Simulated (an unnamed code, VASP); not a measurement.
# SiC (P6_3mc) in two plane-wave programs, part 2 of 2

Wanted: the spread between two codes on one cell, functional and k mesh. Of the first pair: The structure shown is the start of the unnamed-code relaxation below; VASP solves that cell, so the two are compared at the walk's first step.

VASP 6.6.1 and the unnamed code.

So far: Set-up; the unnamed code: relaxation, r2SCAN.

### Step 3. VASP: single point, r2SCAN, start cell, pair 1

Level of this step: r2SCAN; plane waves and PAW (Si, C) (VASP).

The same cell, functional, mesh and smearing now go to VASP, with its own data sets.

Lines of VASP's logs that name or quote its potential files are left out.

File INCAR:

```
SYSTEM = SiC
PREC = Accurate
ENCUT = 580
EDIFF = 1E-06
NELM = 120
ISMEAR = -1
SIGMA = 0.01
LREAL = Auto
ALGO = Normal
METAGGA = R2SCAN
LASPH = .TRUE.
NBANDS = 296
LORBIT = 11
LWAVE = .FALSE.
LCHARG = .FALSE.
ISIF = 2
ISYM = 0
GGA_COMPAT = .FALSE.
EFERMI = MIDGAP
LMIXTAU = .TRUE.
NCORE = 2
```

File POSCAR:

```
SiC
1.0
    9.2359949282      0.0000000000      0.0000000000
   -4.6179974641      7.9986062370      0.0000000000
    0.0000000000      0.0000000000     15.1078644027
Si C
54 54
Direct
    0.1041412728      0.2130216127      0.8314974682
    0.2221159725      0.1073146964      0.3282105179
    0.2266501351      0.1055820195      0.6668708251
    0.1125040636      0.2152168702      0.1641930278
    0.9909231221      0.9945861818      0.4975638383
    0.0069698069      0.0015041371      0.9961228536
    0.1177953001      0.5579173256      0.8368785728
    0.2256999113      0.4445284459      0.3378460955
    0.2155404986      0.4428243990      0.6627037901
    0.1199705660      0.5633016386      0.1678897780
    0.9915452991      0.3246949435      0.5005776990
    0.0085251315      0.3401810165      0.9974485869
    0.1066696120      0.8795974938      0.8310294338
    0.2133037629      0.7724435754      0.3353218473
    0.2222285779      0.7847938521      0.6633931000
    0.1114948113      0.8809867358      0.1646263783
    0.9949393599      0.6677448348      0.4957231413
    0.9915886648      0.6638269022      0.9969818764
    0.4474588757      0.2157525885      0.8316771097
    0.5519457281      0.1079077997      0.3378491403
    0.5567481685      0.1179277954      0.6628705906
    0.4432381691      0.2161236531      0.1624581036
    0.3259422166      0.9907153824      0.4986965596
    0.3394508344      0.0068865748      0.0031971823
    0.4425001438      0.5628758144      0.8318536403
    0.5479919577      0.4356851552      0.3346422013
    0.5630331503      0.4494946861      0.6699250622
    0.4476726558      0.5653371182      0.1669342491
    0.3344025047      0.3359927868      0.4946203382
    0.3338486671      0.3350104907      0.0049389904
[... 72 atom lines left out ...]
    0.6648070217      0.6700017279      0.8698644395
    0.6612898378      0.6675591774      0.3782584254
    0.7679878271      0.8850980771      0.7071486555
    0.8800559091      0.7765909230      0.2095039984
    0.8842359949      0.7703047028      0.5380540084
    0.7784054170      0.8915815817      0.0466093010
```

File KPOINTS:

```
Points of the shifted mesh
1
Reciprocal
 0.2500000000  0.2500000000  0.2500000000 1
```

The projector-augmented-wave data sets are Si and C (PBE family, release 64).

On the command line:

```
$ mpirun -np 8 vasp_std
```

Numbers of over 12 decimals in the logs are rounded to 6 here.

The log of the run:

```text
[banner, memory and clock lines left out]
running    8 mpi-ranks, on    1 nodes
[...]
|                                                                             |
|               ----> ADVICE to this user running VASP <----                  |
|                                                                             |
|     You enforced a specific xc type in the INCAR file but a different       |
|     [... a line on the potential file left out ...]
|     I HOPE YOU KNOW WHAT YOU ARE DOING!                                     |
|                                                                             |

 LDA part: xc-table for (None), standard interpolation
 POSCAR, INCAR and KPOINTS ok, starting setup
[...]
entering main loop
       N       E                     dE             d eps       ncg     rms          rms(c)
DAV:   1     0.122058520816E+04    0.12206E+04   -0.21790E+05   592   0.149E+03
DAV:   2    -0.103736613687E+04   -0.22580E+04   -0.21283E+04   720   0.255E+02
DAV:   3    -0.119829196982E+04   -0.16093E+03   -0.15918E+03   728   0.629E+01
DAV:   4    -0.120188676782E+04   -0.35948E+01   -0.35784E+01   728   0.103E+01
[...]
DAV:  23    -0.103929986446E+04    0.57058E-05   -0.13593E-05   632   0.825E-03    0.250E-02
DAV:  24    -0.103929987637E+04   -0.11908E-04   -0.44944E-06   632   0.406E-03    0.156E-02
DAV:  25    -0.103929987538E+04    0.98829E-06   -0.15940E-06   344   0.219E-03
   1 F= -.10392999E+04 E0= -.10392999E+04  d E =0.000000E+00
```

Hardware: 8 MPI ranks of AMD EPYC 7R43 (Zen 3), shared host.

From OUTCAR (step 3):

```text
  FREE ENERGIE OF THE ION-ELECTRON SYSTEM (eV)
  ---------------------------------------------------
  free  energy   TOTEN  =     -1039.2998753828 eV

  energy  without entropy=    -1039.2998753828  energy(sigma->0) =    -1039.29987538
```

The run ends at a pressure of 1.40 GPa, with forces up to 3.8 eV/Å.

### Step 4. Side by side

Known differences besides the potentials themselves: VASP keeps PBE cores, the unnamed code makes them for the functional; the cutoff is 500 eV in the unnamed code and 580 eV in VASP (PREC = Accurate, projectors in real space). Total energies have different zeros and are not compared.

Forces on 10 of the 108 atoms, those with the largest forces and the largest differences (eV/Å; atoms numbered as in POSCAR):

```tsv
atom	unnamed code x, y, z	VASP x, y, z
Si4	-2.485, 1.517, 0.944	-2.468, 1.511, 0.937
Si6	-2.151, 0.168, 3.104	-2.145, 0.163, 3.086
Si24	-0.529, -3.114, -1.454	-0.526, -3.100, -1.446
Si26	2.099, 2.269, -1.752	2.086, 2.260, -1.740
Si27	-3.049, -1.150, -1.306	-3.035, -1.146, -1.298
Si29	0.123, -1.638, 2.995	0.122, -1.637, 2.985
Si31	-1.998, -0.878, -2.390	-1.990, -0.872, -2.371
Si33	-3.338, -0.297, -0.282	-3.320, -0.286, -0.283
C100	0.474, 3.416, 1.601	0.473, 3.405, 1.596
C105	2.930, 1.712, 1.069	2.914, 1.710, 1.059
```

The forces differ by 6.4 meV/Å r.m.s., which is 0.5 % of the r.m.s. force of 1.363 eV/Å (both taken over all components).

### Step 5. The unnamed code: relaxation, r2SCAN

This run makes the geometry at which the two programs are then compared.

The structure compared here is the end of the unnamed-code relaxation.

This is the run of step 2 again, met here at its other cell.

### Step 6. VASP: single point, r2SCAN, relaxed atoms in a fixed cell, pair 2

The same cell, functional, mesh and smearing now go to VASP, with its own data sets.

INCAR is that of step 3.

File POSCAR:

```
SiC
1.0
    9.2359949282      0.0000000000      0.0000000000
   -4.6179974641      7.9986062370      0.0000000000
    0.0000000000      0.0000000000     15.1078644027
Si C
54 54
Direct
    0.1113584513      0.2216759684      0.8330172925
    0.2215832085      0.1114512112      0.3330172925
    0.2220651010      0.1109625745      0.6665233523
    0.1108698146      0.2221578609      0.1665233523
    0.9994496967      0.0003173494      0.4997499498
    0.0002245895      0.9995424566      0.9997499498
    0.1113584513      0.5550093017      0.8330172925
    0.2215832085      0.4447845445      0.3330172925
    0.2220651010      0.4442959078      0.6665233523
    0.1108698146      0.5554911942      0.1665233523
    0.9994496967      0.3336506827      0.4997499498
    0.0002245895      0.3328757899      0.9997499498
    0.1113584513      0.8883426350      0.8330172925
    0.2215832085      0.7781178779      0.3330172925
    0.2220651010      0.7776292412      0.6665233523
    0.1108698146      0.8888245275      0.1665233523
    0.9994496967      0.6669840161      0.4997499498
    0.0002245895      0.6662091233      0.9997499498
    0.4446917847      0.2216759684      0.8330172925
    0.5549165418      0.1114512112      0.3330172925
    0.5553984343      0.1109625745      0.6665233523
    0.4442031480      0.2221578609      0.1665233523
    0.3327830301      0.0003173494      0.4997499498
    0.3335579229      0.9995424566      0.9997499498
    0.4446917847      0.5550093017      0.8330172925
    0.5549165418      0.4447845445      0.3330172925
    0.5553984343      0.4442959078      0.6665233523
    0.4442031480      0.5554911942      0.1665233523
    0.3327830301      0.3336506827      0.4997499498
    0.3335579229      0.3328757899      0.9997499498
[... 72 atom lines left out ...]
    0.6671302206      0.6659194706      0.8745256412
    0.6658267108      0.6672229805      0.3745256412
    0.7778170506      0.8885328669      0.7081514444
    0.8884401071      0.7779098104      0.2081514444
    0.8885248634      0.7779355401      0.5416525638
    0.7778427802      0.8886176233      0.0416525638
```

KPOINTS is that of step 3.

On the command line:

```
$ mpirun -np 8 vasp_std
```

The log of the run:

```text
[banner, memory and clock lines left out]
running    8 mpi-ranks, on    1 nodes
[...]
[... a notice as in an earlier step ...]

 LDA part: xc-table for (None), standard interpolation
 POSCAR, INCAR and KPOINTS ok, starting setup
[...]
entering main loop
       N       E                     dE             d eps       ncg     rms          rms(c)
DAV:   1     0.120719527052E+04    0.12072E+04   -0.21784E+05   592   0.149E+03
DAV:   2    -0.104573473793E+04   -0.22529E+04   -0.21231E+04   720   0.255E+02
DAV:   3    -0.120486022700E+04   -0.15913E+03   -0.15746E+03   736   0.624E+01
DAV:   4    -0.120835619026E+04   -0.34960E+01   -0.34810E+01   728   0.101E+01
[...]
DAV:  22    -0.104818518124E+04    0.11808E-04   -0.99474E-06   624   0.844E-03    0.139E-03
DAV:  23    -0.104818519982E+04   -0.18579E-04   -0.58153E-06   624   0.637E-03    0.146E-03
DAV:  24    -0.104818519912E+04    0.69378E-06   -0.32651E-07   344   0.156E-03
   1 F= -.10481852E+04 E0= -.10481852E+04  d E =0.000000E+00
```

OUTCAR, selected parts (step 6):

```text
  FREE ENERGIE OF THE ION-ELECTRON SYSTEM (eV)
  ---------------------------------------------------
  free  energy   TOTEN  =     -1048.1851991226 eV

  energy  without entropy=    -1048.1851991226  energy(sigma->0) =    -1048.18519912
```

The run ends at a pressure of -0.61 GPa, with forces up to 0.0060 eV/Å.

### Step 7. Comparison

The two programs side by side:

```tsv
quantity	unnamed code	VASP	difference
gap on the k mesh (eV)	3.121	3.135	-0.014
```

The largest component of a force difference here is 6 meV/Å. A gap on the mesh is an upper bound, since the band edges may lie between its points.

### Step 8. Outcome

```yaml
r_m_s_force_difference_single_point_r2scan_start_cell_pair_1: 0.47 % of the r.m.s. force
difference_in_gap_on_the_k_mesh_single_point_r2scan_relaxed_atoms_in_a_fixed_cell_pair_2: -0.014 eV
```

What this shows: The difference in gap on the k mesh is -0.014 eV (single point, r2SCAN, relaxed atoms in a fixed cell, pair 2), within the 0.08 eV picked in this series as the mark of a large difference. How closely two codes agree says nothing of how well the functional describes the real material.

[Lines on the potential files, build, host, timing and source positions are cut from VASP's logs without a mark.]

[Logs are printed without paths, hosts, clocks, repeated set-up lines and the standing remarks that a program may print on its own settings, such as how far it seeks lower states.]

[Hosts, paths, dates, database ids (printed as entryN), source tags and the programs' standing remarks are cut or masked in the printed files.]

[VASP runs that did not converge can be left out without a line of their own.]
